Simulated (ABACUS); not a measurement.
Crystal: SiO2.

```xyz
12
Lattice="8.2771 0.0000 0.0000 0.0000 4.4043 2.4810 0.0000 -4.4043 2.4810" Properties=species:S:1:pos:R:3 pbc="T T T"
Si    0.5187    1.4465    2.4589
Si    4.6573   -1.4465    2.4589
Si    3.6198    1.4465    2.4589
Si    7.7583   -1.4465    2.4589
O     7.9185    1.9088    3.7283
O     4.1385    0.0000    1.9679
O     0.3586   -1.9088    3.7283
O     6.2078   -1.3758    2.8908
O     3.7800   -1.9088    3.7283
O     2.0693    1.3758    2.8908
O     4.4971    1.9088    3.7283
O     0.0000    0.0000    1.9679
```

The cell comes from a database or a generator and needn't be the stable form of this composition.

| Property | Result |
| --- | --- |
| Program | ABACUS 3.10.1 |
| Task | single point |
| Functional | PBE |
| Potentials or basis | PseudoDojo NC SR 0.4.1 PBE standard |
| Cutoff | 1361 eV |
| Density cutoff | 5442 eV |
| Basis | DZP LCAO (the cutoffs set its grid) |
| k mesh | 4 × 6 × 6 |
| Occupations | fermi-dirac, width 0.05 eV |
| Spin | no spin polarisation |

On this cell: pressure 7.7 GPa; largest force 0.699 eV/Å; band gap on the k mesh 6.73 eV, direct.

The same run follows on a disturbed copy (atoms moved at random, drawn with an rms of 0.05 Å):

```
CELL_PARAMETERS angstrom
8.27706 0.00000 0.00000
0.00000 4.40434 2.48102
0.00000 -4.40434 2.48102
ATOMIC_POSITIONS crystal
Si 0.06492 0.65884 0.34202
Si 0.56425 0.34046 0.66311
Si 0.44353 0.66936 0.33849
Si 0.93439 0.32436 0.65982
O 0.96059 0.96847 0.53466
O 0.50419 0.39699 0.39273
O 0.04006 0.53744 0.97445
O 0.74991 0.42195 0.74170
O 0.45818 0.54617 0.97353
O 0.24915 0.74758 0.43532
O 0.54035 0.96790 0.53925
O 0.00507 0.39960 0.39724
```

Q: What does the disturbed cell give?

A: The energy moves by +32.4 meV/atom; pressure 8.6 GPa; largest force 4.247 eV/Å; band gap on the k mesh 6.53 eV, direct.

Forces on the atoms (eV/Å):
```
Si   0.319  2.454 -0.740
Si  -1.252 -0.940 -0.749
Si  -3.309 -0.646 -1.970
Si   2.206  1.121  1.071
O   -1.036 -0.747 -0.006
O    0.083 -0.201 -0.661
O    0.153  0.350 -0.212
O    0.010  0.242  0.824
O   -0.258  0.558 -0.332
O    2.272 -0.079  0.331
O    2.263  1.214  3.383
O   -1.452 -3.326 -0.939
```

Stress tensor (GPa, compression positive):
```
9.29 0.53 2.09
0.53 7.56 3.28
2.09 3.28 8.87
```

Caveats: the atomic orbitals were generated for these runs and aren't a published set; the basis of atomic orbitals isn't converged, which shifts pressures, moduli and gaps.

A k mesh can miss the band edges.

Cost: of two timed runs behind this (PBE single point; inputs of 12 atoms), the shorter took 19 s of wall time and the longer 27 s, on 4 MPI ranks of Intel Xeon 6975P-C (Granite Rapids). Launch command: `OMP_NUM_THREADS=1 mpirun -np 4 abacus > log`. The hosts were shared, so the times are rough.
